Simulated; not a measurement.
# NaCrO2: experiment and calculation

**Measured values to compare with.**

“Thermal Expansion in Layered NaxMO2”, 2018, pmc:5838218 quotes, for a powder of NaCrO2 at 300 K: lattice constant a 2.97247 ± 0.00003 Å; lattice constant c 15.9654 ± 0.00018 Å.

The runs below are set against these values where they give the same quantity.

Method: DFT r2SCAN, scalar-relativistic, plane waves, PAW.

Settings: cutoff 500 eV, Γ-centred mesh 9×9×9 on the computed 4-atom cell, Gaussian smearing of 0.02 eV; collinear spin from starting moments 0 2.71 0 0 μB.

Relaxed structure, symmetry kept:

```
Na Cr O
1.0
     1.49444    0.86282    5.26725
    -1.49444    0.86282    5.26725
     0.00000   -1.72563    5.26725
Na Cr O
1 1 2
Cartesian
  0.0000 0.0000 7.9009
  0.0000 0.0000 0.0000
  0.0000 0.0000 4.2281
  0.0000 0.0000 11.5737
```

| Quantity | Value |
| --- | --- |
| Space group | R-3m (No. 166) |
| Volume per atom | 10.19 Å³ |
| Formation energy from the elements' standard states (uncorrected) | -2.280 eV/atom |
| Generalised Kohn–Sham band gap | 2.47 eV, indirect from (0.370, 0.370, -0.453) to F |
| Löwdin character of the top 1 eV of the valence band | Cr 3d 75 %, O 2p 21 % |
| Löwdin character of the lowest 1 eV of the conduction band | Cr 3d 77 %, O 2p 16 % |
| Electron masses at the edge by Cartesian direction of the standard setting (m_e; degenerate bands sorted by energy; no spin-orbit coupling) | x: 1.5; y: 0.96; z: 2.2 |
| Hole masses at the edge by Cartesian direction of the standard setting (m_e; degenerate bands sorted by energy; no spin-orbit coupling) | x: 7.8; y: 2.4; z: 3.6 |
| Bulk modulus | 136 GPa |
| Its pressure derivative | 4.5 |
| Bader charges (e) | Na (1 in the cell) 0.86, Cr (1 in the cell) 1.80, O (2 in the cell) -1.33 |
| Total moment | 3.00 μB per cell |
| Site moments (μB; atoms counted from 1 over the whole cell) | Cr (atom 2) 2.47 |

The state reached may not be the lowest one.

Only this magnetic start was tried.

Against the measured lattice constant a of NaCrO2, 2.97247 Å (300 K; powder; quoted in the paper above), the calculated 2.989 Å is off by +0.6 %. Against the measured lattice constant c of NaCrO2, 15.9654 Å (300 K; powder; quoted in the paper above), the calculated 15.802 Å is off by -1.0 %. The calculation is for 0 K without zero-point motion. The calculated magnetic order may not be the real one, and cell, gap and energy hang on it, so these differences aren't the functional's alone.

Cost: 8 runs of about 10 core-minutes in all, on Arm Neoverse V1 (shared hosts).